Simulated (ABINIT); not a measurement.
# CuO (Cccm) in ABINIT: convergence with pawecutdg

Aim: find how far pawecutdg must go before the results for CuO settle, at PBE. This setting moves, with any that are tied to it; all else stays.

All numbers are computed with ABINIT 10.8.3 (patched build); they aren't measurements. Logs are shortened: lines on timing, memory, paths and dates and some standing lists are left out, and cuts for length are marked. The log counts tension as positive stress, the text compression.

### 1 The crystal as given

It takes space group Cccm (No. 66, orthorhombic). The conventional cell has a = 3.982 Å, b = 4.307 Å, c = 5.156 Å, α = 90.00°, β = 90.00°, γ = 90.00°. Around Cu (site symmetry 2/m) lie 4 O at 1.95 Å. O (site symmetry 222) is surrounded by 4 Cu at 1.95 Å.

Measurements of this composition are mostly on another form, of space group No. 15.

### 2 With pawecutdg 26.8

run.abi

```
# Pseudopotentials
pp_dirpath "./"
pseudos "Cu.GGA_PBE-JTH.xml, O.GGA_PBE-JTH.xml"

# Structure
acell 3*1.0
rprim
     3.7623842429    -4.0696196957     0.0000000000
     3.7623842429     4.0696196957     0.0000000000
     0.0000000000     0.0000000000     9.7432918383
ntypat 2
znucl 29 8
natom 4
typat 1 1 2 2
xred
     0.5000000000     0.0000000000     0.0000000000
     0.0000000000     0.5000000000     0.5000000000
     0.5000000000     0.5000000000     0.2500000000
     0.5000000000     0.5000000000     0.7500000000
chkprim 0
chksymtnons 0
tolsym 1.0e-6

# Plane-wave basis
ecut 26.0
pawecutdg 26.8
pawxcdev 0

# k points
kptopt 1
ngkpt 9 9 5
nshiftk 1
shiftk 0.0 0.0 0.0

# Exchange and correlation
ixc 11

# Bands and occupations
nband 30
occopt 7
tsmear 0.1 eV

# SCF cycle
nstep 100
tolvrs 1.0e-9

# Output
iomode 3
prtwf 0
prtden 0
prteig 0
prtebands 0
```

Potentials or basis: JTH PAW PBE v2.0.

Command:

```
$ mpirun --bind-to none -np 4 abinit run.abi > log 2>&1
```

run.abo:

```text
.Version 10.8.3 of ABINIT
 Symmetries : space group Cc c m (# 66); Bravais oC (1-face-center ortho.)
================================================================================
 Values of the parameters that define the memory need of the present run
     intxc =       0    ionmov =       0      iscf =      17    lmnmax =      18
     lnmax =       6     mgfft =      48  mpssoang =       3    mqgrid =    3001
     natom =       4  nloc_mem =       2    nspden =       1   nspinor =       1
    nsppol =       1      nsym =       8    n1xccc =       1    ntypat =       2
    occopt =       7   xclevel =       2
       mpw =        1920          nfft =       34992          nkpt =          75
Pmy_natom=         1
 PAW method is used; the additional fine FFT grid is defined by:
   mgfftf=        48    nfftf =     34992
================================================================================
================================================================================

--------------------------------------------------------------------------------
------------- Echo of variables that govern the present computation ------------
--------------------------------------------------------------------------------
 -outvars: echo values of preprocessed input variables --------
            acell      1.0000000000E+00  1.0000000000E+00  1.0000000000E+00 Bohr
              amu      6.35460000E+01  1.59994000E+01
          chkprim           0
      chksymtnons           0
             ecut      2.60000000E+01 Hartree
                       outvar_i_n : Printing only first  50 k-points.
              ixc          11
                       outvar_i_n : Printing only first  50 k-points.
         kptrlatt        9    0    0      0    9    0      0    0    5
          kptrlen      4.87164592E+01
            natom           4
            nband          30
            ngfft          27      27      48
          ngfftdg          27      27      48
             nkpt          75
            nstep         100
             nsym           8
           ntypat           2
                       prtocc : prtvol=0, do not print more k-points.
           occopt           7
        pawecutdg      2.68000000E+01 Hartree
         pawxcdev           0
           prtden           0
        prtebands           0
           prteig           0
            prtwf           0
            rprim      3.7623842429E+00 -4.0696196957E+00  0.0000000000E+00
                       3.7623842429E+00  4.0696196957E+00  0.0000000000E+00
                       0.0000000000E+00  0.0000000000E+00  9.7432918383E+00
          spgroup          66
           tolsym      1.00000000E-06
           tolvrs      1.00000000E-09
           tsmear      3.67493222E-03 Hartree
            typat      1  1  2  2
           useylm           1
                       outvars : Printing only first  50 k-points.
           xangst      9.9548399933E-01 -1.0767749993E+00  0.0000000000E+00
                       9.9548399933E-01  1.0767749993E+00  2.5779639983E+00
                       1.9909679987E+00  0.0000000000E+00  1.2889819991E+00
[... 168 lines left out ...]

 cartesian forces (eV/Angstrom) at end:
    1     -0.00000000000000    -0.00000000000000    -0.00000000000000
    2     -0.00000000000000    -0.00000000000000    -0.00000000000000
    3     -0.00000000000000    -0.00000000000000    -0.00000000000000
    4     -0.00000000000000    -0.00000000000000    -0.00000000000000
 frms,max,avg= 0.0000000E+00 0.0000000E+00   0.000E+00  0.000E+00  0.000E+00 e/A
 length scales=  1.000000000000  1.000000000000  1.000000000000 bohr
              =  0.529177210544  0.529177210544  0.529177210544 angstroms
 Fermi (or HOMO) energy (hartree) =   0.17921   Average Vxc (hartree)=  -0.40099
 Eigenvalues (hartree) for nkpt=  75  k points:
 kpt#   1, nband= 30, wtk=  0.00247, kpt=  0.0000  0.0000  0.0000 (reduced coord)
  -3.96315   -3.96314   -2.40094   -2.40093   -2.39969   -2.39949   -2.38875   -2.38874
  -0.54900   -0.50132   -0.11904   -0.02219   -0.01630    0.04340    0.05249    0.05291
   0.05955    0.07000    0.08712    0.09130    0.09311    0.09364    0.09585    0.11020
   0.20132    0.20816    0.23115    0.40339    0.44718    0.66878
      occupation numbers for kpt#   1
   2.00000    2.00000    2.00000    2.00000    2.00000    2.00000    2.00000    2.00000
   2.00000    2.00000    2.00000    2.00000    2.00000    2.00000    2.00000    2.00000
   2.00000    2.00000    2.00000    2.00000    2.00000    2.00000    2.00000    2.00000
   0.00000    0.00000    0.00000    0.00000    0.00000    0.00000
 prteigrs : prtvol=0 or 1, do not print more k-points.

--- !EnergyTerms
iteration_state     : {dtset: 1, }
comment             : Components of total free energy in Hartree
kinetic             :  3.68121634929789E+01
hartree             :  1.11439913572270E+02
xc                  : -1.12839946647574E+01
Ewald energy        : -2.38462816871849E+02
psp_core            :  1.40106959936784E+01
local_psp           : -2.78619172675331E+02
PAW spherical_terms : -6.20524908555692E+01
internal            : -4.28155702008579E+02
'-kT*entropy'       : -4.30225845239773E-04
total_energy        : -4.28156132234424E+02
total_energy_eV     : -1.16507218878162E+04
...

--- !EnergyTermsDC
iteration_state     : {dtset: 1, }
comment             : '"Double-counting" decomposition of free energy'
band_energy         : -4.50419885293772E+01
Ewald energy        : -2.38462816871849E+02
psp_core            :  1.40106959936784E+01
xc_dc               : -1.08113051061825E+02
PAW spherical_terms : -5.05485441593145E+01
internal            : -4.28155704628687E+02
'-kT*entropy'       : -4.30225845239773E-04
total_energy_dc     : -4.28156134854533E+02
total_energy_dc_eV  : -1.16507219591130E+04
...

--- !EnergyTermsWithPAWCore
iteration_state     : {dtset: 1, }
comment             : 'Components of total free energy, including PAW core contributions'
Total energy        : -3.46042672620979E+03
Total energy DC     : -3.46042672882989E+03
Total energy (eV)   : -9.41630082228100E+04
Total energy DC (eV): -9.41630082941068E+04
...

 Cartesian components of stress tensor (hartree/bohr^3)
  sigma(1 1)= -6.64493133E-05  sigma(3 2)=  0.00000000E+00
  sigma(2 2)= -2.83611879E-05  sigma(3 1)=  0.00000000E+00
  sigma(3 3)= -2.92782914E-05  sigma(2 1)=  0.00000000E+00

-Cartesian components of stress tensor (GPa)         [Pressure=  1.2169E+00 GPa]
- sigma(1 1)= -1.95500629E+00  sigma(3 2)=  0.00000000E+00
- sigma(2 2)= -8.34414955E-01  sigma(3 1)=  0.00000000E+00
- sigma(3 3)= -8.61397073E-01  sigma(2 1)=  0.00000000E+00

== END DATASET(S) ==============================================================
================================================================================

 -outvars: echo values of variables after computation  --------
            acell      1.0000000000E+00  1.0000000000E+00  1.0000000000E+00 Bohr
           etotal     -4.2815613485E+02
            fcart     -0.0000000000E+00 -0.0000000000E+00 -0.0000000000E+00
                      -0.0000000000E+00 -0.0000000000E+00 -0.0000000000E+00
                      -0.0000000000E+00 -0.0000000000E+00 -0.0000000000E+00
                      -0.0000000000E+00 -0.0000000000E+00 -0.0000000000E+00
            rprim      3.7623842429E+00 -4.0696196957E+00  0.0000000000E+00
                       3.7623842429E+00  4.0696196957E+00  0.0000000000E+00
                       0.0000000000E+00  0.0000000000E+00  9.7432918383E+00
           strten     -6.6449313252E-05 -2.8361187855E-05 -2.9278291428E-05
                       0.0000000000E+00  0.0000000000E+00  0.0000000000E+00
           xangst      9.9548399933E-01 -1.0767749993E+00  0.0000000000E+00
                       9.9548399933E-01  1.0767749993E+00  2.5779639983E+00
                       1.9909679987E+00  0.0000000000E+00  1.2889819991E+00
                       1.9909679987E+00  0.0000000000E+00  3.8669459974E+00
             xred      5.0000000000E-01  3.1774148531E-17  0.0000000000E+00
                       3.1774148531E-17  5.0000000000E-01  5.0000000000E-01
                       5.0000000000E-01  5.0000000000E-01  2.5000000000E-01
                       5.0000000000E-01  5.0000000000E-01  7.5000000000E-01
 Calculation completed.
```

It took 40 s on 4 MPI ranks of Arm Neoverse V2, shared host; peak memory 0.44 GiB.

Results:

```
Free energy                                           : -11650.7220 eV
Pressure                                              : 1.2 GPa
Band gap on the k mesh                                : none (metal or under the smearing width)
Valence electrons inside the program's atomic spheres : Cu 17.29; O 4.53
```

### 3 With pawecutdg 31.2

Changes to run.abi since step 2:

```diff
@@ -25,3 +25,3 @@
 ecut 26.0
-pawecutdg 26.8
+pawecutdg 31.2
 pawxcdev 0
```

Potentials or basis: JTH PAW PBE v2.0.

Command:

```
$ mpirun --bind-to none -np 4 abinit run.abi > log 2>&1
```

Run time: 43 s. Hardware: 4 MPI ranks of Arm Neoverse V2, shared host; peak memory 0.44 GiB.

The run converged. Its results:

| Property | Result |
| --- | --- |
| Free energy | -11650.7204 eV |
| Pressure | 1.3 GPa |
| Band gap on the k mesh | none (metal or under the smearing width) |
| Valence electrons inside the program's atomic spheres | Cu 17.29; O 4.51 |

### 4 With pawecutdg 39

Changes to run.abi since step 3:

```diff
@@ -25,3 +25,3 @@
 ecut 26.0
-pawecutdg 31.2
+pawecutdg 39.0
 pawxcdev 0
```

Command:

```
$ mpirun --bind-to none -np 4 abinit run.abi > log 2>&1
```

It took 43 s on 4 MPI ranks of Arm Neoverse V2, shared host; peak memory 0.44 GiB.

Results (log left out):

* Free energy: -11650.7213 eV
* Pressure: 1.3 GPa
* Band gap on the k mesh: none (metal or under the smearing width)
* Valence electrons inside the program's atomic spheres: Cu 17.30; O 4.50

### 5 With pawecutdg 46.8

Changes to run.abi since step 4:

```diff
@@ -25,3 +25,3 @@
 ecut 26.0
-pawecutdg 39.0
+pawecutdg 46.8
 pawxcdev 0
```

Command:

```
$ mpirun --bind-to none -np 4 abinit run.abi > log 2>&1
```

Run time: 43 s. Hardware: 4 MPI ranks of Arm Neoverse V2, shared host; peak memory 0.48 GiB.

Results (log left out):

* Free energy: -11650.7204 eV
* Pressure: 1.2 GPa
* Band gap on the k mesh: none (metal or under the smearing width)
* Valence electrons inside the program's atomic spheres: Cu 17.30; O 4.51

### 6 With pawecutdg 57.2

Changes to run.abi since step 5:

```diff
@@ -25,3 +25,3 @@
 ecut 26.0
-pawecutdg 46.8
+pawecutdg 57.2
 pawxcdev 0
```

Potentials or basis: JTH PAW PBE v2.0.

Command:

```
$ mpirun --bind-to none -np 4 abinit run.abi > log 2>&1
```

Run time: 43 s. Hardware: 4 MPI ranks of Arm Neoverse V2, shared host; peak memory 0.48 GiB.

Results (log left out):

* Free energy: -11650.7205 eV
* Pressure: 1.2 GPa
* Band gap on the k mesh: none (metal or under the smearing width)
* Valence electrons inside the program's atomic spheres: Cu 17.31; O 4.52

### 7 With pawecutdg 70.2

Changes to run.abi since step 6:

```diff
@@ -25,3 +25,3 @@
 ecut 26.0
-pawecutdg 57.2
+pawecutdg 70.2
 pawxcdev 0
```

Command:

```
$ mpirun --bind-to none -np 4 abinit run.abi > log 2>&1
```

Run time: 43 s. Hardware: 4 MPI ranks of Arm Neoverse V2, shared host; peak memory 0.52 GiB.

It converged, with:

* Free energy: -11650.7208 eV
* Pressure: 1.2 GPa
* Band gap on the k mesh: none (metal or under the smearing width)
* Valence electrons inside the program's atomic spheres: Cu 17.30; O 4.50

### 8 With pawecutdg 85.8

Changes to run.abi since step 7:

```diff
@@ -25,3 +25,3 @@
 ecut 26.0
-pawecutdg 70.2
+pawecutdg 85.8
 pawxcdev 0
```

Command:

```
$ mpirun --bind-to none -np 4 abinit run.abi > log 2>&1
```

It took 46 s on 4 MPI ranks of Arm Neoverse V2, shared host; peak memory 0.6 GiB.

Results (log left out):

* Free energy: -11650.7207 eV
* Pressure: 1.2 GPa
* Band gap on the k mesh: none (metal or under the smearing width)
* Valence electrons inside the program's atomic spheres: Cu 17.30; O 4.51

### 9 The series at a glance

```
pawecutdg  energy less the tightest run, at zero smearing (meV/atom)  pressure (GPa)  SCF cycles  CPU time (s)
     26.8                                                      -0.32            1.22          16           160
     31.2                                                       0.07            1.27          17           170
       39                                                      -0.16            1.26          17           170
     46.8                                                       0.08            1.21          17           170
     57.2                                                       0.04            1.22          17           170
     70.2                                                      -0.02            1.25          17           170
     85.8                                                       0.00            1.24          18           180
```

Against the tightest run, the energy stays within 1 meV/atom from 26.8 on; the pressure stays within 0.1 GPa from 26.8 on. The tightest run that finished is the yardstick and may itself not be fully converged.

Caveats: the run has no spin polarisation; semilocal functionals often make such compounds metallic where correlation or magnetic order opens a gap, which also shifts bond lengths.
